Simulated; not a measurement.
Crystal: MnSe.

```
CELL_PARAMETERS angstrom
0.00000 2.73429 2.73429
2.73429 0.00000 2.73429
2.73429 2.73429 0.00000
ATOMIC_POSITIONS crystal
Se 0.50000 0.50000 0.50000
Mn 0.00000 0.00000 0.00000
```

The cell is a database's computed one.

Base run:

```yaml
Program: an electronic-structure code
Functional: PBEsol
Potentials_or_basis: built-in PAW
Cutoff: "420 eV (not typed: the program's choice for these potentials)"
k_mesh: 8 × 8 × 8
Occupations: fermi-dirac, width 0.05 eV
Spin: collinear spin, ferromagnetic start
Starting_moments: "[0.0, 4.0] μB"
```

Its results: band gap on the k mesh none (metal or under the smearing width); pressure -6.2 GPa; net moment 4.69 μB per cell; site moments Se +0.10; Mn +4.26 μB.

Task: The run is repeated on the same cell with these changes: hubbard terms from none to Mn d U = 5 eV; hubbard projectors from none to ortho-atomic (the default). What comes out?

Result: Band gap on the k mesh 0.16 eV, indirect (least direct gap 1.89 eV); pressure 1.1 GPa; net moment 5.00 μB per cell; site moments Se +0.06; Mn +4.60 μB.

The U term pushes filled and empty states of the shell apart.

Caveats: a cell with one magnetic atom can't hold antiferromagnetic order, which such compounds often take; the PAW data sets come from PBE, with cores solved anew for the run's functional, which leaves a small shift of forces and pressure; semilocal functionals often make such compounds metallic where correlation or magnetic order opens a gap, which also shifts bond lengths (some runs); the magnetic or orbital state may not be the lowest (some runs).

Wall times with 2 atoms in the input: PBEsol+U band structure, 6.7 s; PBEsol band structure, 7.5 s. They ran on 2 threads of Arm Neoverse V1. Launch command: `dft run input.yaml --threads 2 --pin off --max-ram 5632MiB --backend cpu --events-out ev --progress --plain --runs-dir out`. This isn't a like-for-like benchmark. The hosts were shared, and the program was a development build.
